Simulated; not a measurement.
# ZrHg under strain

All numbers below come from DFT PBEsol, scalar-relativistic, plane waves, PAW. Settings: 420 eV cutoff, 14×14×10 k-mesh, Gaussian smearing of 0.10 eV, no spin polarisation.

The relaxed crystal:

```yaml
crystal:
  lattice:
    - [3.10275, 0.00000, 0.00000]
    - [0.00000, 3.10275, 0.00000]
    - [0.00000, 0.00000, 4.25299]
  atoms:
    - { symbol: Zr, position: [0.50000, 0.50000, 0.50000] }
    - { symbol: Hg, position: [0.00000, 0.00000, 0.00000] }
```

Deformation: uniaxial strain along c, with the lengths of a and b and the atoms relaxed and the angles held, all within the symmetry that the strain leaves. Energies are extrapolated to zero smearing.

Spin–orbit coupling is left out, which can shift energies with elements as heavy as these.

(1) Give the structure at -1.5 %.

Results:

(1)
```yaml
crystal:
  lattice:
    - [3.12328, 0.00000, 0.00000]
    - [0.00000, 3.12328, 0.00000]
    - [0.00000, 0.00000, 4.18919]
  atoms:
    - { symbol: Zr, position: [0.50000, 0.50000, 0.50000] }
    - { symbol: Hg, position: [0.00000, 0.00000, 0.00000] }
```
Space group P4/mmm (123), 1.5 meV/atom over the relaxed crystal.

Wall time of the runs with 2 atoms in the input, where recorded: PBEsol single point, 10 s; PBEsol cell relaxation (6 runs), 42 to 53 s each. They ran on one thread (processor not recorded). Each time covers all that its run computed. The program was a development build.
